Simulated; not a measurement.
**MgSe (P6_3mc) as a strained film**

```xyz
4
Lattice="4.2222 0.0000 0.0000 -2.1111 3.6566 0.0000 0.0000 0.0000 6.8136" Properties=species:S:1:pos:R:3 pbc="T T T"
Mg    2.1111    1.2189    3.3941
Mg    0.0000    2.4377    6.8009
Se    2.1111    1.2189    5.9747
Se    0.0000    2.4377    2.5679
```

This cell was relaxed by PAW under r²SCAN. A film on a (0001) substrate is mimicked by stretching x and y by ε∥; the length along z and the atoms then relax by PAW (default files of the program, cutoff 500 eV, stress met within about 0.05 GPa). Stress and levels come from r²SCAN, PAW on the program's default frozen-core files (fitted under PBE), scalar-relativistic; k mesh 6×6×4, fixed occupations, cutoff 500 eV. Conduction levels are in eV over the valence top, at fixed fractional wave vectors.

| ε∥ (%) | ε⊥ (%) | σ∥ (GPa, tension positive) | Γ | L (oblique) | M ⊥ z | A ∥ z | 2nd valence level at Γ | 3rd |
| --- | --- | --- | --- | --- | --- | --- | --- | --- |
| -2.0 | 1.749 | -1.79 | 3.416 | 4.544 | 4.851 | 5.037 | 0.000 | -0.175 |
| -1.0 | ? | ? | ? | ? | ? | ? | ? | ? |
| -0.5 | 0.442 | -0.43 | 3.414 | 4.631 | 4.798 | 4.940 | -0.013 | -0.013 |
| 0.0 | 0.000 | 0.00 | 3.353 | 4.602 | 4.724 | 4.854 | -0.070 | -0.070 |
| 0.5 | -0.457 | 0.41 | 3.292 | 4.572 | 4.651 | 4.771 | -0.126 | -0.126 |
| 1.0 | -0.918 | 0.82 | 3.231 | 4.543 | 4.578 | 4.691 | -0.178 | -0.178 |
| 2.0 | -1.872 | 1.59 | 3.109 | 4.483 | 4.434 | 4.538 | -0.278 | -0.278 |

The last two columns are counted from the highest valence level at Γ.

Problem. How does the film contract along z, and how stiff is it in the plane?

Solution. Quadratic fits through the 6 rows shown have slopes dε⊥/dε∥ = -0.905 and dσ∥/dε∥ = 84.5 GPa at zero strain. Elasticity asks −2C13/C33 = -0.903 and C11 + C12 − 2C13²/C33 = 84.5 GPa, from PAW constants C11 = 74.7, C12 = 40.9, C13 = 34.5, C33 = 76.5 GPa. At the level of the σ∥ column the films keep up to 0.01 GPa along z against the unstrained cell; this and the cubic term, which a quadratic fit over ±2 % leaves out, limit the agreement.

Problem. Fill the row at ε∥ = -1.0 %.

Solution. The fits give ε⊥ = 0.888 % and σ∥ = -0.87 GPa. Computed: ε⊥ (%) = 0.892, σ∥ (GPa, tension positive) = -0.87, Γ = 3.426, L (oblique) = 4.613, M ⊥ z = 4.826, A ∥ z = 4.981, 2nd valence level at Γ = 0.000, 3rd = -0.049. Another valence state can take the top inside this range (see the last two columns), which bends the levels.

Problem. How fast does the least gap among these points move on each side of zero strain?

Solution. dE_g/dε∥ is -122 meV per % on the compressed side and -122 on the stretched side, so the gap rises under compression and falls under tension. The lowest conduction level stays at Γ.

Keep in mind: the structure is a database entry and needn't be the stable phase; frozen-core PAW files fitted under PBE, their cores solved anew for the functional of the run; no spin-orbit coupling on heavy atoms; semilocal gaps are low, and the spacing of valleys can be off by tenths of an eV; levels are read at fixed fractional k, so an edge that moves off these points is missed.

Timing: 15 timed runs behind this (inputs of 4 atoms) needed 22 s to 9.4 min of wall time each (median 43 s), on one thread of Arm Neoverse V1. Of these: r2SCAN relaxation (7 runs), 43 s to 2.3 min each; r2SCAN elastic-constant run, 9.4 min. Launch command: `dft run input.yaml --threads 1 --pin off --max-ram 3072MiB --backend cpu --events-out ev --progress --plain --runs-dir out`. The times give a sense of scale, and aren't a controlled comparison. The hosts were shared, so the times are rough. The program was a development build.
